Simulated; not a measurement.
Starting structure of a cell relaxation (symmetry kept):

```
Tl Bi S
1.0
     2.05205    1.18475    7.29067
    -2.05205    1.18475    7.29067
     0.00000   -2.36950    7.29067
Tl Bi S
1 1 2
Direct
  0.50000 0.50000 0.50000
  0.00000 0.00000 0.00000
  0.26240 0.26240 0.26240
  0.73760 0.73760 0.73760
```

Method: DFT PBE, scalar-relativistic, plane waves, PAW.

Settings: cutoff 420 eV, Γ-centred mesh 12×12×12 on the computed 4-atom cell, Gaussian smearing of 0.02 eV; no spin polarisation.

What does it relax to?

The volume goes up by 1.27 Å³/atom to 27.86 Å³/atom, and the energy falls by 8.5 meV/atom. Final structure:
```
Tl Bi S
1.0
     2.07833    1.19993    7.44713
    -2.07833    1.19993    7.44713
     0.00000   -2.39985    7.44713
Tl Bi S
1 1 2
Cartesian
  0.0000 0.0000 11.1707
  0.0000 0.0000 0.0000
  0.0000 0.0000 5.8797
  0.0000 0.0000 16.4617
```

Spin–orbit coupling is left out, which can shift energies with elements as heavy as these.

Time and hardware: a run of the PBE cell relaxation behind this (4 atoms in its input) took 81 s of wall time on one thread of Intel Xeon 6975P-C (Granite Rapids). The host was shared with other jobs. The program was a development build.
